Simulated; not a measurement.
# Equation of state of CsGeI3 and its gap

A database entry relaxed whole under r2SCAN (R3m):

```
CELL_PARAMETERS angstrom
4.22504 2.43933 3.61376
-4.22504 2.43933 3.61376
0.00000 -4.87866 3.61376
ATOMIC_POSITIONS crystal
Cs 0.00883 0.00883 0.00883
Ge 0.54457 0.54457 0.54457
I 0.50603 0.99658 0.50603
I 0.50603 0.50603 0.99658
I 0.99658 0.50603 0.50603
```

The cell was scaled uniformly, its shape held, and the atoms relaxed at each volume with plane-wave PAW DFT (r2SCAN, 500 eV, 6×6×6 Γ-centred mesh, fermi-dirac occupations of width 0.020 eV; no spin, no spin-orbit coupling). One row is withheld.

```tsv
volume (Å³/atom)	energy over the lowest (meV/atom)	pressure (GPa)	gap over mesh and path (eV)
42.012	6.0	0.80	0.882
42.906	2.5	0.48	0.977
43.799	?	?	?
44.693	0.0	-0.01	1.158
45.587	0.6	-0.20	1.243
46.481	2.2	-0.35	1.328
47.375	4.5	-0.50	1.406
```

Problem. Fit the pressures of the other rows to the third-order Birch-Murnaghan form.

Solution. With f = [(V₀/V)^(2/3) − 1]/2 and P = 3B₀f(1 + 2f)^(5/2)[1 + 3(B₀′ − 4)f/2], least squares gives V₀ = 44.67 Å³ an atom, B₀ = 10.4 GPa and B₀′ = 7.2; the rows miss the fit by less than 0.01 GPa. The slope of the energies differs from these pressures by less than 0.05 GPa.

Problem. How does the gap move with volume?

Solution. A parabola in ln(V/V₀) through the other rows has the slope dE_g/d ln V = +4.4 eV at V₀, so by B₀ the gap moves by -419 meV a GPa at this fixed shape: it narrows under pressure.

Problem. What does the withheld row hold?

Solution. The fit gives 0.22 GPa at 43.799 Å³; the run gave 0.22 GPa and 0.6 meV an atom. Its gap is 1.068 eV, against 1.069 eV from the parabola.

Caveats: the shape of the cell was held, so B₀ is an upper bound where the axes differ in stiffness; 0 K, fixed nuclei; the symmetry was kept, and this need not be the phase that is stable at 0 K; one mesh for all volumes; r2SCAN gaps lie as a rule under measured ones; the slope of the gap can be off by tens of per cent, more where shallow d levels or spin-orbit coupling act on the edges; the relaxed cell lies far from the entry, by an error of the functional or of the entry; no spin-orbit coupling, which narrows gaps of heavier elements; pressure is positive in compression.

Time and hardware: 8 timed runs behind this (inputs of 5 atoms) took 90 s to 2.7 min of wall time each (median 1.9 min), on 2 threads of Intel Xeon Platinum 8488C (Sapphire Rapids). Launch command: `dft run input.yaml --threads 2 --pin off --max-ram 5632MiB --backend cpu --events-out ev --progress --plain --runs-dir out`. The hosts were shared with other jobs. The program was a development build.
